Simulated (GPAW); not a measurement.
Write an ASE script for GPAW 26.7.0 that does the following.

| Quantity | Value |
| --- | --- |
| Task | band structure |
| Functional | LDA |
| Potentials or basis | the program's PAW data sets (release 1.2.1) made for this functional |
| Cutoff | 600 eV |
| Basis | pw |
| k mesh | 7 × 7 × 5 |
| Occupations | fermi-dirac, width 0.05 eV |
| Spin | collinear spin, ferromagnetic start |
| Starting moments | [0.0, 1.0] μB |
| Maxiter | 150 |
| Band path | GXMGZRAZ,XR,MA |
| Band points | 60 |

NiPt:

```xyz
2
Lattice="2.7099 0.0000 0.0000 0.0000 2.7099 0.0000 0.0000 0.0000 3.5783" Properties=species:S:1:pos:R:3 pbc="T T T"
Pt    0.0000    0.0000    0.0000
Ni    1.3550    1.3550    1.7892
```

The cell comes from a database or a generator and needn't be the stable form of this composition.

The input as run:

run.py

```python
from ase import Atoms
from ase.dft.bandgap import bandgap
from ase.io import write
from ase.units import GPa
from gpaw import GPAW, PW

atoms = Atoms(['Pt', 'Ni'],
              cell=[[2.7099397941, 0.0, 0.0],
                    [0.0, 2.7099397941, 0.0],
                    [0.0, 0.0, 3.57832]],
              scaled_positions=[[0.0, 0.0, 0.0],
                                [0.5, 0.5, 0.5]],
              pbc=True)
atoms.set_initial_magnetic_moments([0.0, 1.0])

calc = GPAW(mode=PW(600),
            xc='LDA',
            kpts={'size': (7, 7, 5), 'gamma': True},
            occupations={'name': 'fermi-dirac', 'width': 0.05},
            nbands=29,
            convergence={'density': 1e-05, 'energy': 1e-05},
            maxiter=150,
            txt='gpaw.txt')
atoms.calc = calc
energy = atoms.get_potential_energy()
forces = atoms.get_forces()
stress = atoms.get_stress()
calc.write('gs.gpw')
write('result.traj', atoms)
print(f'Energy: {energy:.6f} eV')
print('Forces (eV/A):')
print(forces.round(4))
print('Stress (GPa):', (stress / GPa).round(3))
print('Moments:', calc.get_magnetic_moments().round(3))
print('Fermi level:', round(calc.get_fermi_level(), 4), 'eV')
print(f'Gap: {bandgap(calc)[0]:.4f} eV, direct: {bandgap(calc, direct=True)[0]:.4f} eV')

path = atoms.cell.bandpath('GXMGZRAZ,XR,MA', npoints=60, eps=1e-4)
bs_calc = calc.fixed_density(kpts=path, symmetry='off', nbands=40,
                             convergence={'bands': 'CBM+6.0', 'eigenstates': 1e-6}, txt='bands.txt')
bs = bs_calc.band_structure()
bs.write('bs.json')
print(f'Gap on the path: {bandgap(bs_calc)[0]:.4f} eV')
```

Potentials or basis: the program's PAW data sets (release 1.2.1) made for this functional, pw.

The run is started by

```sh
$ OMP_NUM_THREADS=1 python run.py
```

It gave:

| Property | Result |
| --- | --- |
| Pressure | -11.8 GPa |
| Band gap along the path | none (metal or under the smearing width) |
| Net moment | 0.80 μB per cell |
| Site moments | Pt +0.27; Ni +0.55 μB |

Caveat: the stock nickel data set gives pressures a few GPa off other programs; spin-orbit coupling is left out, which moves the levels of the heavy elements.

Run time: 73 s on 1 thread of Arm Neoverse V1, with other jobs on the host, peak memory 0.27 GiB.
